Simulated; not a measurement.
Crystal: CuO (Tenorite).

```
Cu O
1.0
     2.34185   -1.71130    0.00000
     2.34185    1.71130    0.00000
    -0.85003    0.00000    5.05787
Cu O
2 2
Cartesian
  0.7459 -0.8557 2.5289
  1.1709 0.8557 0.0000
  1.7043 0.2793 3.7934
  2.1293 -0.2793 1.2645
```

Base run:

| Quantity | Value |
| --- | --- |
| Program | unnamed code |
| Functional | PBE |
| Potentials or basis | built-in PAW |
| Cutoff | 420 eV (not typed: the program's choice for these potentials) |
| k mesh | 10 × 10 × 5 |
| Occupations | fermi-dirac, width 0.05 eV |
| Spin | no spin polarisation |
| Hubbard terms | Cu d U = 5.3 eV |

Its results: band gap on the k mesh none (metal or under the smearing width); pressure 8.3 GPa; largest force 0.129 eV/Å.

Task: The run is repeated on the same cell with these changes: cutoff from 420 eV (not typed: the program's choice for these potentials) to 250 eV; hubbard terms from Cu d U = 5.3 eV to none; hubbard projectors from ortho-atomic (the default) to none. What comes out?

Result: Band gap on the k mesh none (metal or under the smearing width); pressure 3.2 GPa; largest force 0.255 eV/Å.

Caveats: the run has no spin polarisation; U without spin polarisation on a metal has little footing (some runs); the pressure holds a Pulay correction of +184.5 GPa for the finite cutoff (some runs); semilocal functionals often make such compounds metallic where correlation or magnetic order opens a gap, which also shifts bond lengths (some runs); the cutoff lies under the one recommended for these potentials (some runs).

Wall-clock times with 4 atoms in the input: PBE single point, 3.3 s; PBE+U band structure, 11 s. They ran on 2 threads of Arm Neoverse V1. Launch command: `dft run input.yaml --threads 2 --pin off --max-ram 5120MiB --backend cpu --events-out ev --progress --plain --runs-dir out`. Each time covers all that its run computed. The hosts were shared, and the program was a development build.
